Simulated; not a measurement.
A plane-wave DFT run (scalar-relativistic PAW potentials unless the input names others): input and command.

```yaml
crystal:
  lattice:
    - [1.5725925745, 1.1435067828, 4.7479471531]
    - [-1.6849796599, 1.1558152426, 4.7836904767]
    - [-0.0455341038, -1.6120323649, 4.6311010189]
  atoms:
    - { symbol: Li, position: [0.0086326697, -0.0003946621, 0.0102256173] }
    - { symbol: C, position: [0.496556788, 0.4992525665, 0.4959674888] }
    - { symbol: "N", position: [0.4015040469, 0.3754859103, 0.4684190199] }
    - { symbol: O, position: [0.5933064955, 0.6256561855, 0.525387874] }
kpoints:
  mp_grid: { grid: [8, 8, 8] }
hamiltonian:
  xc: r2scan
  dispersion: d3bj
scf:
  occupations: { method: gaussian, width: 0.02 }
output:
  forces: true
  eigenvalues: true
  stress: true
```

```bash
dft run input.yaml --threads 2 --pin off --max-ram 5120MiB --backend cpu --events-out ev --progress --plain --runs-dir out
```

Abridged log:
```
Warning: the engine holds no damping parameters fitted to this dispersion correction and functional, so the run takes those fitted to r2scan beside the three-body term, which d3bj leaves out (hamiltonian.dispersion, under Limitations)
Basis set: ecut = 500 eV, 1075 PW (Γ), FFT grids on a1−a3, a2−a3, a3, exchange–correlation on 96×96×144 points (64 copies of the dense FFT grid, shifted against one another)
Bands: 13, of which v1, the nominal top of the filled ones, is band 9 counted from 1 (8 counted from 0)
Symmetry: 1 space group operations
k-points: 260 of 512 (time reversal used)
SCF iter   1: F=—  HF=-1412.104561 eV  |F-HF|=—  |Δ(HF+E_count)|=         —  Δρ=9.19e-3  dr2=3.31e-2  dr2_τ=4.82e-1  ethr=1.77e-3  ⟨swp⟩=6.2  Hψ=19491  notcnv=0
SCF iter   2: F=—  HF=-1412.136959 eV  |F-HF|=—  |Δ(HF+E_count)|=   3.24e-2  Δρ=5.17e-3  dr2=7.51e-3  dr2_τ=2.09e-3  ethr=1.84e-4  ⟨swp⟩=2.0  Hψ=8580  notcnv=0
SCF iter   3: F=—  HF=-1412.134824 eV  |F-HF|=—  |Δ(HF+E_count)|=   2.13e-3  Δρ=2.39e-3  dr2=9.93e-4  dr2_τ=1.30e-4  ethr=4.17e-5  ⟨swp⟩=2.0  Hψ=5991  notcnv=0
SCF iter   4: F=—  HF=-1412.134332 eV  |F-HF|=—  |Δ(HF+E_count)|=   4.92e-4  Δρ=7.60e-4  dr2=1.44e-4  dr2_τ=2.72e-5  ethr=5.52e-6  ⟨swp⟩=2.4  Hψ=5883  notcnv=0
SCF iter   5: F=—  HF=-1412.134282 eV  |F-HF|=—  |Δ(HF+E_count)|=   5.02e-5  Δρ=3.44e-4  dr2=5.49e-5  dr2_τ=7.46e-6  ethr=7.98e-7  ⟨swp⟩=2.0  Hψ=5200  notcnv=0
SCF iter   6: F=—  HF=-1412.134269 eV  |F-HF|=—  |Δ(HF+E_count)|=   1.29e-5  Δρ=8.42e-5  dr2=2.11e-6  dr2_τ=9.38e-8  ethr=3.05e-7  ⟨swp⟩=2.1  Hψ=4635  notcnv=0
SCF iter   7: F=-1412.134268 eV  HF=-1412.134268 eV  |F-HF|=7.20e-9  |Δ(HF+E_count)|=   5.59e-7  Δρ=1.78e-5  dr2=4.85e-8  dr2_τ=7.31e-9  ethr=5.56e-10  ⟨swp⟩=3.6  Hψ=14878  notcnv=0
SCF 1 converged in 7 iterations: F = -1412.134268 eV  dr2 = 4.85e-8
SCF converged after 7 iterations
Free energy (F): -1412.134268 eV
Harris-Foulkes:  -1412.134268 eV  (|F-HF|=7.20e-9)
Internal energy: -1412.134268 eV  (E = F + TS)
E sigma→0 (E₀):  -1412.134268 eV
Fermi energy:    4.550205 eV
  E_disp       = -0.252311  (pairwise vdW)
--- Forces (eV/Å), atoms counted from 1 ---
  atom   1  Li     0.00118933    -0.00593245     0.00188482
  atom   2  C      0.01057512    -0.04583035    -0.22093872
  atom   3  N     -0.04018099     0.13876517     0.80034564
  atom   4  O      0.02829333    -0.08709675    -0.58149579
--- Stress (GPa, compression-positive) ---
       -0.711716       0.081328       0.298991
        0.081329      -0.823861      -0.860158
        0.298988      -0.860150      -6.927927
  P = ⅓ Tr σ = -2.8212 GPa (-28.212 kbar)
```

Apart from outputs, empty bands and the relaxation, which only the reference makes, the input differs from a reference run on usual settings in hamiltonian.xc: "pbe" → "r2scan"; basis.ecutwfc: 420 → not typed. The reference, at the same geometry, ended its own course with pressure 0.01 GPa, largest force 0.008 eV/Å, gap on the mesh 5.06 eV. This run converged in 7 SCF iterations with a total energy on another zero, pressure -2.82 GPa, largest force 0.813 eV/Å, gap on the mesh 5.54 eV.

It took 12 s on 2 threads of Intel(R) Xeon(R) CPU @ 2.60GHz (Ice Lake) (shared host), peak memory 0.64 GiB.